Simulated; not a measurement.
**Na2Be2O3: do the settings matter for the field gradients?**

Cell: a Materials Project structure (computed, not necessarily an observed phase).

Space group P2_1/c (No. 14); a = 4.9619, b = 7.2688, c = 5.7545 Å, β = 108.69°.

| site | Wyckoff | site symmetry | x | y | z |
| --- | --- | --- | --- | --- | --- |
| Na | 4e | 1 | 0.2777 | 0.3601 | 0.8871 |
| Be | 4e | 1 | 0.2957 | 0.5172 | 0.4872 |
| O9 | 2a | -1 | 0.0000 | 0.5000 | 0.5000 |
| O11 | 4e | 1 | 0.4254 | 0.0619 | 0.7917 |

One atom of each set is listed.

Reference run. Computed with an electronic-structure code: DFT, PBE, plane waves and PAW, scalar-relativistic, 420 eV cutoff, Γ-centred 5×3×4 k-points, Fermi–Dirac smearing 0.02 eV.

Question: The input is changed as follows: `scf.convergence.dr2_threshold`: not typed → 1e-06; `basis.ecutrho_ratio`: not typed → 4. What happens to V_zz (10²¹ V/m²) and η?

Answer: 

```csv
site,V_zz reference,η reference,V_zz changed,η changed
Na,1.43,0.95,1.43,0.95
Be,1.22,0.18,1.22,0.18
O9,-4.34,0.19,-4.34,0.19
O11,1.08,0.24,1.08,0.24
```

All printed values agree. SCF iterations: 8 and 7. New warnings: force scf threshold loose, stress scf threshold loose.

Cost: of two timed runs behind this (inputs of 14 atoms), the shorter took 9.3 s of wall time and the longer 9.8 s, on one thread of Intel Xeon 6975P-C (Granite Rapids). Launch command: `dft run input.yaml --threads 1 --pin off --max-ram 2560MiB --backend cpu --events-out ev --progress --plain --runs-dir out`. The hosts were shared, and the program was a development build.
